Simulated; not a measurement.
A plane-wave DFT run (scalar-relativistic PAW potentials unless the input names others): input and command.

```yaml
crystal:
  lattice:
    - [0.0, -3.219522706, 0.0]
    - [3.219522706, 0.0, 0.0]
    - [-1.609761353, 1.609761353, 6.8296390128]
  atoms:
    - { symbol: Ta, position: [0.0, 0.0, 0.0] }
    - { symbol: Ta, position: [0.6666666667, 0.6666666667, 0.3333333333] }
    - { symbol: C, position: [0.1666666667, 0.1666666667, 0.3333333333] }
    - { symbol: C, position: [0.5, 0.5, 0.0] }
    - { symbol: Zr, position: [0.3333333333, 0.3333333333, 0.6666666667] }
    - { symbol: C, position: [0.8333333333, 0.8333333333, 0.6666666667] }
basis:
  ecutwfc: 420
kpoints:
  mp_grid: { grid: [12, 12, 12] }
hamiltonian:
  xc: pbe
scf:
  max_iter: 50
output:
  forces: true
  eigenvalues: true
  stress: true
relax:
  adjacent_minimum: "off"
  f_tol: 0.01
  max_steps: 45
  cell: { stress_tol: 0.05 }
```

```bash
dft run input.yaml --threads 2 --pin off --max-ram 5120MiB --backend cpu --events-out ev --progress --plain --runs-dir out
```

Problem. What will the program do with this input?

Solution. The program refuses it, because of no occupation method (scf.occupations: {"method": "gaussian", "width": 0.1} → not typed). With the sound run's settings it is accepted.

Abridged log:
```
Error: YAML parse error: `scf.occupations.method` is required: fixed only where the cell keeps a band gap throughout the run, explicit beside scf.occupations.values (under evaluate: without them), else a smearing such as fermi_dirac (scf.occupations.width is optional; its entry in the input reference gives the default)
```